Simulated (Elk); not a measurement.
HoTe (Fm-3m), DFT, LDA (Perdew-Wang), all-electron APW+lo, Dirac cores, scalar-relativistic bands with second-variational spin-orbit coupling in Elk 11.2.3 with local patches.

Command: `OMP_NUM_THREADS=2 elk`

```
tasks
  0
  15

xctype
  3

rgkmax
  7.5

gmaxvr
  14.0

lmaxapw
  9

lmaxo
  7

lmaxi
  2

nrmtscf
  1.5

nempty
  14

epspot
  1e-06

epsengy
  1e-05

maxscl
  160

lradstp
  4

swidth
  0.0018375

reducebf
  0.5

spinpol
  .true.

cmagz
  .true.

spinorb
  .true.

sppath
  './'

avec
  0.00000000000 5.75421604949 5.75421604949
  5.75421604949 0.00000000000 5.75421604949
  5.75421604949 5.75421604949 0.00000000000

atoms
  2
  'Ho.in'
  1
  0.000000000000 0.000000000000 0.000000000000   0.00000 0.00000 -0.50000
  'Te.in'
  1
  0.500000000000 0.500000000000 0.500000000000   0.00000 0.00000 0.00000

ngridk
  8 8 8

wplot
  90 100 1
  0 0.33
```

Q: How does this run end?

A: The calculation stopped without meeting its thresholds.
```
┌─────────────────────────────────┐
│ Elk code version 11.2.3 started │
└─────────────────────────────────┘

┌──────────────────┐
│ Current task : 0 │
└──────────────────┘

[remarks of the patched build are left out]
Warning(gndstate): failed to reach self-consistency after 160 loops

[remarks of the patched build are left out]
┌───────────────────┐
│ Current task : 15 │
└───────────────────┘

[remarks of the patched build are left out]
Info(writelsj):
 muffin-tin L, S and J expectation values written to LSJ.OUT

┌──────────────────┐
│ Elk code stopped │
└──────────────────┘

--- INFO.OUT, end ---
1                    :    3.243370057
  species : 2 (Te)
   atom 1                    :  -0.1518940720E-01
 total in muffin-tins        :    3.228180650
 total moment                :    3.198576236

RMS change in Kohn-Sham potential (target) :   0.1155816783E-04 (  0.1000000000E-05)
Absolute change in total energy (target)   :   0.9540711835E-04 (  0.1000000000E-04)

┌───────────────────┐
│ Loop number : 160 │
└───────────────────┘

Reached self-consistent loops maximum

Energies :
 Fermi                       :     0.28178092390552
 sum of occupied eigenvalues :     -11865.126994032
 electron kinetic            :      21063.481801827
 core electron kinetic       :      20576.661286274
 Coulomb                     :     -40041.053328561
 Coulomb potential           :     -32352.350173779
 nuclear-nuclear             :     -1762.7149941647
 electron-nuclear            :     -44237.580799949
 Hartree                     :      5959.2424655535
 Madelung                    :     -23864.878241671
 xc potential                :     -576.11616686071
 xc effective B-field        :    -0.14245388383481
 external B-field            :      0.0000000000000
 exchange                    :     -422.56285208433
 correlation                 :     -11.772440244881
 electron entropic           :    -0.26086168173066E-02
 total energy                :     -19411.909427679
 (external B-field energy excluded from total)

Density of states at Fermi energy :    226.0533615
 (states/Hartree/unit cell)

Estimated indirect band gap :   0.4225874503E-03
 from k-point 33 to k-point 22
Estimated direct band gap   :   0.7949816525E-03
 at k-point 77

Charges :
 core                        :    82.00000000
 valence                     :    37.00000000
 interstitial                :    3.730649252
 muffin-tins (core leakage)
  species : 1 (Ho)
   atom 1                    :    65.21435701     (  0.3902356866E-05)
  species : 2 (Te)
   atom 1                    :    50.05499373     (  0.5198869463E-03)
 total in muffin-tins        :    115.2693507
 total calculated charge     :    118.9989248
 total charge                :    119.0000000
 error                       :   0.1075224298E-02

Moments :
 interstitial                :  -0.2960494774E-01
 muffin-tins
  species : 1 (Ho)
   atom 1                    :    3.243386935
  species : 2 (Te)
   atom 1                    :  -0.1519027771E-01
 total in muffin-tins        :    3.228196658
 total moment                :    3.198591710

┌──────────────────────────────┐
│ Self-consistent loop stopped │
└──────────────────────────────┘

Warning : core states of species 2 leak from the muffin-tin :   0.5198869463E-03

Wrote STATE.OUT
```

Timing: the Elk run behind this (2 atoms in its input) lasted 12 min of wall time on 2 threads of Arm Neoverse V1. The host was shared with other jobs.
